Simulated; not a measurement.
Relativistic treatment of GeAs

```
CELL_PARAMETERS angstrom
-1.85750 1.85750 2.91600
1.85750 -1.85750 2.91600
1.85750 1.85750 -2.91600
ATOMIC_POSITIONS crystal
Ge 0.00000 0.00000 0.00000
As 0.41400 0.41400 0.00000
```

Atom numbers follow the list: Ge1, As2.

The cell comes from COD entry 1528444, which wasn't checked; take it as a given geometry.

One fixed cell is solved with PBE by all-electron LAPW under different relativistic treatments. Pressure is positive in compression.

Settings: a Γ-centred 13×13×15 k mesh, Fermi–Dirac smearing of 0.05 eV, basis error target 1 meV/atom, no spin polarisation; this mesh doesn't keep the crystal's whole symmetry, which leaves small spurious terms.

```json
{"setting": "scalar-relativistic", "P (GPa)": "3.61", "force As2 z (eV/Å)": "0.678"}
{"setting": "non-relativistic", "P (GPa)": "3.62", "force As2 z (eV/Å)": "?"}
{"setting": "scalar-relativistic, point nuclei", "P (GPa)": "3.61", "force As2 z (eV/Å)": "0.678"}
```

Give the missing entry: row "non-relativistic", column "force As2 z (eV/Å)".

0.698.

Timing: 3 timed runs behind this (inputs of 2 atoms) took 4.4 to 14 min of wall time each, on one thread (processor not recorded). The program was a development build.
